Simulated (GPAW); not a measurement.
Crystal: TiPd.

```
Pd Ti
1.0
     2.81471    0.00000    0.00000
     0.00000    2.81471    0.00000
     0.00000    0.00000    3.86576
Pd Ti
1 1
Direct
  0.50000 0.50000 0.50000
  0.00000 0.00000 0.00000
```

The cell comes from a database or a generator and needn't be the stable form of this composition.

| Property | Result |
| --- | --- |
| Program | GPAW 26.7.0 |
| Task | relaxation of cell and atoms |
| Functional | LDA |
| Potentials or basis | the program's PAW data sets (release 1.2.1) made for this functional |
| Cutoff | 600 eV |
| Basis | pw |
| k mesh | 9 × 9 × 7 |
| Occupations | fermi-dirac, width 0.05 eV |
| Spin | no spin polarisation |

At the start: pressure -9.2 GPa; volume 15.31 Å³/atom.

Problem. Where does the relaxation end?

Solution. Over 4 steps the energy falls by 22.0 meV/atom and the volume is 14.51 Å³/atom (-5.2 %); space group P4/mmm (No. 123, to 0.05 Å).

Step by step:
| step | energy change (eV) | largest force (eV/Å) | pressure (GPa) | volume (Å³) |
| --- | --- | --- | --- | --- |
| 1 | 0.0000 | 0.0000 | -9.18 | 30.63 |
| 2 | -0.0260 | 0.0000 | -6.24 | 30.06 |
| 3 | -0.0436 | 0.0000 | 0.50 | 28.94 |
| 4 | -0.0439 | 0.0000 | -0.03 | 29.02 |

Final structure:
```
CELL_PARAMETERS angstrom
2.76592 0.00000 0.00000
0.00000 2.76592 0.00000
0.00000 0.00000 3.79365
ATOMIC_POSITIONS crystal
Pd 0.50000 0.50000 0.50000
Ti 0.00000 0.00000 0.00000
```

Caveat: the real-space grid changes only in steps as the cell moves.

Timing: the LDA cell relaxation behind this (2 atoms in its input) took 90 s (wall time) on one thread of Arm Neoverse V2. The host was shared, so the time is rough.
